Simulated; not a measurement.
Predict the output of the script below (Python API).

Input file `ca3snn.xyz`:
```text
5
Lattice="5.896994 0.0 0.0 0.0 5.896994 0.0 0.0 0.0 5.896994" Properties=species:S:1:pos:R:3 pbc="T T T"
Ca    2.94849700    0.00000000    0.00000000
Ca    0.00000000    2.94849700    0.00000000
Ca    0.00000000    0.00000000    2.94849700
Sn    0.00000000    0.00000000    0.00000000
N     2.94849700    2.94849700    2.94849700
```

The script, `terms_ca3snn.py`:
```python
"""Dispersion, smearing and cutoff parts of the energy of Ca3SnN."""

import warnings

import dft as az


def main() -> None:
    warnings.simplefilter("ignore", az.DeckWarning)

    xtal = az.Crystal.from_extxyz("ca3snn.xyz")

    model = xtal.calculation().kpoints(spacing=0.26).occupations("fermi_dirac", width=0.05)
    with_term = model.functional("revpbe", dispersion="d3bjatm").basis(420).cutoff_correction(670).run().report
    without = model.functional("revpbe").basis(420).run().report
    finer = model.functional("revpbe").basis(670).run().report
    removed = az.free_energy_without(with_term, az.EnergyTerm.DISPERSION)
    print(f"dispersion term            {with_term['components']['e_disp']:.5f} eV")
    print(f"F less dispersion          {removed:.5f} eV, run without it {without['free_energy_ev']:.5f} eV")
    print(f"F less smearing term       {az.free_energy_without(without, az.EnergyTerm.SMEARING):.5f} eV")
    print(f"estimated gain to 670 eV   {with_term['cutoff_correction']['energy_ev']:.5f} eV, found {finer['free_energy_ev'] - without['free_energy_ev']:.5f} eV")


if __name__ == "__main__":
    main()
```

```console
$ python terms_ca3snn.py
dispersion term            -1.56075 eV
F less dispersion          -11871.47614 eV, run without it -11871.47614 eV
F less smearing term       -11871.40472 eV
estimated gain to 670 eV   -0.00595 eV, found -0.00613 eV
```

What to keep in mind:
- Absolute energies stand on the zero of these potentials, so only differences at equal settings mean something. A total without «per atom» is that of the cell as typed.
- Dispersion corrections can be off by several per cent in the lattices of metals, and by several GPa in the pressure at a fixed cell.
- For a metal this k-point mesh is coarse: on a finer one energies can move by several to tens of meV an atom and pressures by half a GPa or more, differences at one mesh by less.
- This cell is a computed structure, which may not be the phase found in nature.
- Wall time of the script: 7.6 s on 1 thread of Intel(R) Xeon(R) 6975P-C (Granite Rapids) (shared host), peak memory 0.6 GiB.

(Lines on the test bed's own set-up are left out of the output.)
